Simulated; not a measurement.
Relaxed bulk HfN, space group Fm-3m (No. 225):

```cif
data_structure
_symmetry_space_group_name_H-M 'Fm-3m'
_symmetry_Int_Tables_number 225
_cell_length_a 4.5478
_cell_length_b 4.5478
_cell_length_c 4.5478
_cell_angle_alpha 90.000
_cell_angle_beta 90.000
_cell_angle_gamma 90.000
_cell_volume 94.06
loop_
_atom_site_label
_atom_site_type_symbol
_atom_site_symmetry_multiplicity
_atom_site_Wyckoff_symbol
_atom_site_fract_x
_atom_site_fract_y
_atom_site_fract_z
_atom_site_occupancy
Hf1 Hf 4 a 0.00000 0.00000 0.00000 1
N1 N 4 b 0.50000 0.00000 0.00000 1
```

Method: DFT PBE, scalar-relativistic, plane waves, PAW. Cutoff 420 eV, k spacing 0.19 to 0.25 Å⁻¹, dipole correction; no spin polarisation.

Slabs with different planes and terminations (top/bottom plane) are cut from it in 1×1 cells and relaxed. Each holds whole formula units counted by Hf and an excess Δn of N (negative: a deficit); ΔE is its energy over those formula units in the bulk and the excess in the standard state of N. The formation energy of HfN is -3.314 eV a formula unit (uncorrected), so Δμ(N) runs from -3.314 eV to 0 if no other compound intervenes.

```csv
slab,A (Å²),Δn(N),ΔE (eV)
"(110) HfN/HfN, Hf7N7",14.62,0,4.735
"(111) Hf/Hf, Hf5N4",8.96,-1.00,5.532
"(111) N/N, Hf5N6",8.96,+1.00,0.146
"(100) HfN/HfN, Hf5N5",10.34,0,1.868
"(111) Hf/N, Hf5N5",8.96,0,2.777
```

Q: Work out each slab's surface energy at the N-rich and N-poor ends.

A: γ = [ΔE − Δn·Δμ(N)]/(2A) × 16.02 J/m² per eV/Å², the mean of both faces:

```
                slab N-rich (J/m²) N-poor (J/m²)
(110) HfN/HfN, Hf7N7           2.59           2.59
  (111) Hf/Hf, Hf5N4           4.95           1.98
    (111) N/N, Hf5N6           0.13           3.09
(100) HfN/HfN, Hf5N5           1.45           1.45
   (111) Hf/N, Hf5N5           2.48           2.48
```

Q: Does the lowest surface change with the conditions?

A: Yes: among these slabs (111) N/N, Hf5N6 is lowest at the N-rich end and (100) HfN/HfN, Hf5N5 at the N-poor end. Their lines cross where (ΔE − Δn·Δμ)/A is equal, at Δμ(N) = -1.47 eV, with γ = 1.45 J/m².

Only the planes named were cut, so another facet can lie lower still. Reconstructions in larger cells weren't sought.

Among the stoichiometric slabs, (100) is clearly cheaper than (110), as expected for rock salt: its surface atoms each lose one nearest neighbour, those on (110) lose two, and this outweighs the lower atom density of (110). The (111) planes cut three Hf–N bonds per surface atom, yet the N-terminated slab falls to 0.13 J/m² at the N-rich end. A probable reason is that Hf, a group 4 metal, keeps a d electron in the mononitride beyond what N formally takes up. Excess surface N can draw on these electrons, moving Hf towards its preferred +4 state, whereas a bare Hf face leaves more metal electrons unbound to N.

The mixed (111) slab lies close to the mean of the two symmetric ones, which suggests that the faces are nearly independent and that the metallic carriers screen the polar field. Its 2.48 J/m² therefore describes neither termination by itself. The energies support a thermodynamic preference for N-covered (111) under N-rich conditions, but not a prediction of film texture, which also depends on growth kinetics.

Time and hardware: 16 of the runs behind this (inputs of 2 to 14 atoms) needed 4 s to 30 min of wall time each (median 79 s), on one thread of various AMD EPYC and Intel Xeon processors (where recorded). Among them: PBE single point (8 runs, 2 to 14 atoms), 5 s to 7.9 min each; PBE cell relaxation (2 atoms), 76 s; PBE relaxation (5 runs, 9 to 14 atoms), 91 s to 30 min each. Launch command of the longest: `dft run input.yaml --threads 1 --pin off --max-ram 2560MiB --backend cpu --events-out ev --progress --plain --runs-dir out`. This isn't a like-for-like benchmark. Some hosts were shared with other jobs. The program was a development build.
